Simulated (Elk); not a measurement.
## Ge: equation of state with r2SCAN

The system is Ge.

```
Ge
1.0
     0.00000    2.82891    2.82891
     2.82891    0.00000    2.82891
     2.82891    2.82891    0.00000
Ge
2
Direct
  0.75000 0.75000 0.75000
  0.50000 0.50000 0.50000
```

| Quantity | Value |
| --- | --- |
| Program | Elk 11.2.3 (patched build) |
| Task | equation of state |
| Functional | r2SCAN |
| Potentials or basis | APW+lo converged |
| rgkmax | 10 |
| k mesh | 8 × 8 × 8 |
| Occupations | fermi-dirac, width 0.05 eV |
| Spin | no spin polarisation |

```json
{
 "Equilibrium volume": "22.82 Å³/atom (rough: see the caveat)",
 "Bulk modulus": "70 GPa (rough)"
}
```

Energy against volume, from the lowest point:
```csv
volume (Å³/atom),energy (meV/atom)
21.281,26.07
21.733,12.27
22.186,3.81
22.639,0.00
23.092,0.36
23.545,4.58
23.997,11.60
```

All runs of the series together: 6.6 min on 4 threads of AMD EPYC 9R45 96-Core Processor (Zen 5) (shared host).

Caveat: this program builds an approximate local potential for meta-GGAs, so gaps lie well below those of generalised Kohn-Sham codes, and volumes and moduli can be off by 1 to 2 % and 10 %; the fit is rough or its minimum lies at the end of the range.
